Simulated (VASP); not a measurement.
A run of VASP 6.6.1:

Contents of INCAR:

```
PREC = Accurate
ENCUT = 520
EDIFF = 1E-7
ISMEAR = 0
SIGMA = 0.05
LREAL = False
LASPH = True
NELM = 100
ALGO = Fast
ISIF = 2
LWAVE = False
LCHARG = True
GGA = PS
LELF = True
LVHAR = True
NBANDS = 31
```

The input KPOINTS:

```
Automatic mesh
0
Gamma
  6 6 6
```

Contents of POSCAR:

```
Mg3ZnO4
1.0
    4.2800777500      0.0000000000      0.0000000000
    0.0000000000      4.2800777500      0.0000000000
    0.0000000000      0.0000000000      4.2800777500
Mg Zn O
3 1 4
Direct
    0.0000000000      0.5000000000      0.5000000000
    0.5000000000      0.0000000000      0.5000000000
    0.5000000000      0.5000000000      0.0000000000
    0.0000000000      0.0000000000      0.0000000000
    0.5000000000      0.0000000000      0.0000000000
    0.4264032061      0.5000000000      0.5000000000
    0.0000000000      0.0000000000      0.5000000000
    0.0000000000      0.5000000000      0.0000000000
```

Potentials or basis: VASP PAW PBE potentials, release 64 (Mg, Zn, O).

Command:

```sh
$ cat potpaw_PBE.64/Mg/POTCAR potpaw_PBE.64/Zn/POTCAR potpaw_PBE.64/O/POTCAR > POTCAR
$ mpirun -np 1 vasp_std > vasp.out
```

Hardware: 1 thread of Intel(R) Xeon(R) 6975P-C (Granite Rapids), with other jobs on the host.

Question: Estimate the wall time of this run.

Answer: Wall time 45 s on 1 thread of Intel(R) Xeon(R) 6975P-C (Granite Rapids), with other jobs on the host, peak memory 0.23 GiB. Counts: scf iterations 18, k points 40.
